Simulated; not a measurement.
# Structures of CoH: which is lowest?

Plane-wave DFT with scalar-relativistic PAW potentials, cutoff 420 eV, Γ-centred meshes chosen by cell and gap, Gaussian smearing with energies taken to zero width. Every cell was relaxed (cell and atoms) in a run of its own, within the symmetry of its start. Functional: PBE.

Relaxed structures (starts from databases or built by putting these elements on another compound's sites):
A. P-6m2, 2 atoms in the computed cell, a = 2.505 Å, c = 2.484 Å; sites (symmetry × multiplicity) Co -6m2 × 1, H -6m2 × 1; start: built
B. Fm-3m, 2 atoms in the computed cell, a = 3.702 Å; sites (symmetry × multiplicity) Co m-3m × 4, H m-3m × 4; start: database

Problem. Rank them by energy. Could pressure change the order?

Solution.
```csv
structure,group,E − E(lowest) (meV/atom),V (Å³/atom),gap on mesh (eV)
B,Fm-3m,0.0,6.34,0.00
A,P-6m2,244,6.75,0.00
```

B is lowest, 244 meV/atom under A. The lowest is also the densest of these, so pressure wouldn't bring one of the others in at first order. Other structures may lie lower than all of these, and vibrations aren't counted.

Magnetic cells started from one order each; another order can shift an energy by tens of meV per atom.

Of two timed runs behind this (PBE cell relaxation; inputs of 2 atoms), the shorter needed 38 s of wall time and the longer 78 s, on one thread of Intel Xeon 6975P-C (Granite Rapids), where recorded. Some hosts were shared, and the program was a development build.
